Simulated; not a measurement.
Crystal: TaRu.

```
CELL_PARAMETERS angstrom
3.05300 0.00000 0.00000
0.00000 3.05300 0.00000
0.00000 0.00000 3.38900
ATOMIC_POSITIONS crystal
Ta 0.50000 0.50000 0.50000
Ru 0.00000 0.00000 0.00000
```

```yaml
Program: an electronic-structure code
Task: single point
Functional: PBE
Potentials_or_basis: all-electron LAPW, scalar-relativistic
Cutoff: 275 eV (chosen from the basis error)
Basis_error_allowed: 0.001 eV/atom
k_mesh: 9 × 9 × 8
Occupations: fermi-dirac, width 0.05 eV
Spin: no spin polarisation
```

On this cell: pressure 3.4 GPa; largest force under 0.003 eV/Å; band gap on the k mesh none (metal or under the smearing width).

The same run follows on a disturbed copy (atoms moved at random, drawn with an rms of 0.05 Å):

```
CELL_PARAMETERS angstrom
3.05300 0.00000 0.00000
0.00000 3.05300 0.00000
0.00000 0.00000 3.38900
ATOMIC_POSITIONS crystal
Ta 0.50184 0.50885 0.48468
Ru 0.00102 0.99335 0.99641
```

Problem. What changes?

Solution. The energy (extrapolated to zero smearing) moves by +5.1 meV/atom; pressure 3.7 GPa; largest force 0.333 eV/Å; band gap on the k mesh none (metal or under the smearing width).

Forces in eV/Å, atoms in the order of the input:
```
Ta  -0.014 -0.255  0.214
Ru   0.014  0.255 -0.214
```

Stress tensor (GPa, compression positive):
```
 3.50  0.01  0.00
 0.01  3.33 -0.04
 0.00 -0.04  4.15
```

The runs don't all hold the same shells in valence.

Time and hardware: of two timed runs behind this (PBE single point; inputs of 2 atoms), the shorter needed 24 s of wall time and the longer 3 min, on one thread of Intel Xeon Platinum 8488C (Sapphire Rapids). Launch command: `dft run input.yaml --threads 1 --pin off --max-ram 2560MiB --backend cpu --events-out ev --progress --plain --runs-dir out`. The hosts were shared, so the times are rough. The program was a development build.
